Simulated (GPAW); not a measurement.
The system is TiC.

```
Ti C
1.0
     0.00000    2.16572    2.16572
     2.16572    0.00000    2.16572
     2.16572    2.16572    0.00000
Ti C
1 1
Direct
  0.00000 0.00000 0.00000
  0.50000 0.50000 0.50000
```

The cell is a database's computed one.

| Quantity | Value |
| --- | --- |
| Program | GPAW 26.7.0 |
| Task | relaxation of cell and atoms |
| Functional | RPBE |
| Dispersion | D4 |
| Potentials or basis | the program's PAW data sets (release 1.2.1) made for this functional |
| Cutoff | 800 eV |
| Basis | pw |
| k mesh | 11 × 11 × 11 |
| Occupations | fermi-dirac, width 0.05 eV |
| Spin | no spin polarisation |

At the start: pressure -5.0 GPa; volume 10.16 Å³/atom.

Problem. How do energy, volume and symmetry change on relaxing?

Solution. Over 3 steps the energy falls by 2.5 meV/atom and the volume is 9.95 Å³/atom (-2.0 %); space group Fm-3m (No. 225, to 0.05 Å).

Step by step:
```tsv
step	energy change (eV)	largest force (eV/Å)	pressure (GPa)	volume (Å³)
1	0.0000	0.0000	-5.01	20.32
2	-0.0032	0.0000	-3.38	20.18
3	-0.0051	0.0000	0.07	19.90
```

Final structure:
```
Ti C
1.0
     0.00032    2.15109    2.15109
     2.15109    0.00032    2.15109
     2.15109    2.15109    0.00032
Ti C
1 1
Direct
  0.00000 0.00000 0.00000
  0.50000 0.50000 0.50000
```

Caveat: the real-space grid changes only in steps as the cell moves; pairwise dispersion overbinds metals, which lowers pressure and volume.

Timing: the RPBE+D4 cell relaxation behind this (2 atoms in its input) took 88 s of wall time on one thread of Arm Neoverse V2. The host was shared with other jobs, which can slow a run.
